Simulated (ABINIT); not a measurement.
A run of ABINIT 10.8.3 (patched build) is set up as follows.

The input run.abi:

```
# Pseudopotentials
pp_dirpath "./"
pseudos "Cu.GGA_PBE-JTH.xml, Cl.GGA_PBE-JTH.xml"

# Structure
acell 14.2955061482 14.2955061482 14.2955061482
rprim
    -0.2980703107     0.2980703107     0.9068120973
     0.2980703107    -0.2980703107     0.9068120973
     0.2980703107     0.2980703107    -0.9068120973
ntypat 2
znucl 29 17
natom 3
typat 1 2 2
xred
     0.0000000000     0.0000000000     0.0000000000
     0.0000000000     0.5000000000     0.5000000000
     0.5000000000     0.0000000000     0.5000000000

# Plane-wave basis
ecut 26.0
pawecutdg 48.0
pawxcdev 0

# k points
kptopt 1
ngkpt 8 8 8
nshiftk 1
shiftk 0.0 0.0 0.0

# Exchange and correlation
ixc 11

# Bands and occupations
nband 21
occopt 3
tsmear 0.05 eV

# SCF cycle
nstep 100
tolvrs 1.0e-9

# Output
iomode 3
prtwf 0
prtden 0
prteig 0
prtebands 0
```

Potentials or basis: JTH PAW PBE v2.0.

Launch:

```console
$ abinit run.abi > log 2>&1
```

What does it give for the pressure?

0.3 GPa.

What does it give for the band gap on the k mesh?

None (metal or under the smearing width).

Stress tensor (GPa, compression positive):
```
0.49 0.00 0.00
0.00 0.49 0.00
0.00 0.00 0.01
```

Caveat: an odd number of electrons without spin polarisation forces a metal; a magnetic or distorted state may lie lower; the run has no spin polarisation; semilocal functionals often make such compounds metallic where correlation or magnetic order opens a gap, which also shifts bond lengths. With open d or f shells a metallic result of PBE can be an artefact of self-interaction; +U or a hybrid may open a gap.

The PBE single point behind this (3 atoms in its input) took 17 min of wall time on one thread of Arm Neoverse V1. The host was shared with other jobs, which can slow a run.
